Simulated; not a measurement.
**Debugging a calculation of Al3Cu**

The input below was meant for crystalline Al3Cu, with r2SCAN, plane waves and PAW.

```yaml
crystal:
  lattice:
    - [2.7784054294, 0.0, 0.0]
    - [0.0, 2.7784054294, 0.0]
    - [0.0, 0.0, 7.51340341]
  atoms:
    - { symbol: Al, position: [0.0, 0.0, 0.5] }
    - { symbol: Al, position: [0.5, 0.5, 0.22611551] }
    - { symbol: Al, position: [0.5, 0.5, 0.77388449] }
    - { symbol: Cu, position: [0.0, 0.0, 0.0] }
basis:
  ecutwfc: 110
kpoints:
  mp_grid: { grid: [16, 16, 6] }
hamiltonian:
  xc: r2scan
scf:
  occupations: { method: gaussian, width: 0.1 }
  max_iter: 52
output:
  forces: true
  stress: true
  eigenvalues: true
```

Command:

```bash
dft run input.yaml --threads 1 --pin off --max-ram 2560MiB --backend cpu --events-out ev --progress --plain --runs-dir out
```

The program printed (HF is the Harris–Foulkes energy, dr2 the density residual in eV):

```text
Crystal: 4 atoms, lattice volume = 58.000 Å³
Basis set: ecut = 110 eV, 169 PW (Γ), exchange–correlation on 40×40×108 points (64 copies of the dense FFT grid, shifted against one another)
Bands: 18, of which v1, the nominal top of the filled ones, is band 14 counted from 1 (13 counted from 0)
Symmetry: 16 space group operations
Space group: P4/mmm (ITA 123), of the structure as read, at distance tolerance 3.9e-5 Å
k-points: 180 of 1536
PAW frozen core: Al, regenerated for the run's functional (the file was generated under x = pbe(κ = 0.804, μ = 0.2195), c = pbe(β = 0.0667))
PAW frozen core: Cu, regenerated for the run's functional (the file was generated under x = pbe(κ = 0.804, μ = 0.2195), c = pbe(β = 0.0667))
Initial density: superposition of atomic densities, corrected by the library's trained network
SCF iter   1: HF=-8049.354968 eV  Δρ=1.26e0  dr2=6.76e2  dr2_τ=3.95e0
automatic band count: the SCF goes on with 22 bands, as 18 were too few: the levels above may hold too much charge
SCF iter   2: HF=-7912.816259 eV  Δρ=4.95e-1  dr2=2.29e2  dr2_τ=5.09e0
SCF iter   3: HF=-7954.194270 eV  Δρ=2.84e-1  dr2=4.04e2  dr2_τ=1.33e0
SCF iter   4: HF=-7870.195689 eV  Δρ=1.23e-1  dr2=5.17e0  dr2_τ=5.90e-2
   ...
SCF iter   9: HF=-7868.485008 eV  Δρ=2.59e-4  dr2=5.52e-5  dr2_τ=2.87e-7
SCF iter  10: HF=-7868.484994 eV  Δρ=1.21e-5  dr2=7.19e-8  dr2_τ=4.54e-10
SCF iter  11: F=-7868.484994 eV  HF=-7868.484994 eV  Δρ=2.19e-6  dr2=1.47e-8  dr2_τ=6.02e-11
SCF 1 converged in 11 iterations: F = -7868.484994 eV  dr2 = 1.47e-8
SCF converged after 11 iterations
Free energy (F): -7868.484994 eV
E sigma→0 (E₀):  -7868.480254 eV
Entropy (-TS):   -0.009480 eV (-2.370 meV/atom)
Fermi energy:    11.438981 eV
--- Forces (eV/Å), atoms counted from 1 ---
  atom   1  Al    -0.00000000     0.00000000     0.00000000
  atom   2  Al     0.00000000     0.00000000    -0.50465358
  atom   3  Al     0.00000000     0.00000000     0.50465358
  atom   4  Cu    -0.00000000     0.00000000     0.00000000
--- Stress (GPa, compression-positive) ---
       14.549447       0.000000       0.000000
        0.000000      14.549447       0.000000
        0.000000       0.000000      -1.762353
  P = ⅓ Tr σ = 9.1122 GPa (91.122 kbar)
```

Question: The run converged, but its numbers aren't those of the intended crystal and state. Why?

Answer: The fault is a cutoff far under the potentials' need. The plane waves can't represent the pseudo-wavefunctions. The cure is the recommended cutoff.

Fix (which also takes the iteration limit of the reference run):

```diff
 basis:
-  ecutwfc: 110
+  ecutwfc: 500
 scf:
-  max_iter: 52
```

Result of the mended run: a pressure of 0.49 GPa, a largest force of 0.154 eV/Å, no gap. The faulty run's energy lay 96.09 eV per atom higher.

The mended run took 21 s on 1 thread of Intel(R) Xeon(R) 6975P-C (Granite Rapids) (shared host), peak memory 0.63 GiB.